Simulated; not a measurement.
BaAlGeH: energy along a strain

BaAlGeH, P3m1, a = 4.345 Å, c = 5.216 Å (as given, not relaxed at this level: 0.3 GPa, forces to 0.05 eV/Å). The structure is a COD entry; whether it is the stable form wasn't checked. The program: r2SCAN, PAW, 500 eV, Γ-centred 6×6×6 mesh on 4 atoms, Gaussian smearing 0.05 eV; no spin polarisation. Cell vectors (Å): 4.345 0.000 0.000; -2.172 3.763 0.000; 0.000 0.000 5.216. The cell is strained by x per cent times the pattern (0 1 0 0 0 0) in the order xx yy zz yz xz xy (engineering shears), with fractional coordinates held. y is the free energy over the start, V0 = 21.319 Å³/atom.

```tsv
x (%)	y (meV/atom)
-2.00	?
-1.50	2.64
-1.00	1.28
-0.50	0.40
0.00	0.00
0.50	0.05
1.00	0.53
1.50	1.44
1.75	2.05
2.00	2.75
```

**Question.** Fit y = c1 x + c2 x² + c3 x³ to the other rows, get the stiffness along the pattern, and predict the missing energy.

**Answer.** Least squares on the rows shown. y = −0.3508 x + 0.9067 x² − 0.02175 x³. The clamped-ion stiffness p·C·p = 2 × 9.067 eV × 160.2 / 21.319 Å³ = 136 GPa, which is C22 in these axes (second derivative at the start, which stands under stress). At x = -2.00 the fit asked for gives 4.50 meV/atom. The run gave 4.50 meV/atom, the same to the digits shown.

Run times: 10 of the runs behind this (r2SCAN single point; inputs of 4 atoms) needed 15 to 36 s of wall time each (median 28 s), on one thread of Arm Neoverse V1. Launch command: `dft run input.yaml --threads 1 --pin off --max-ram 2560MiB --backend cpu --events-out ev --progress --plain --runs-dir out`. The hosts were shared, so the times are rough. The program was a development build.
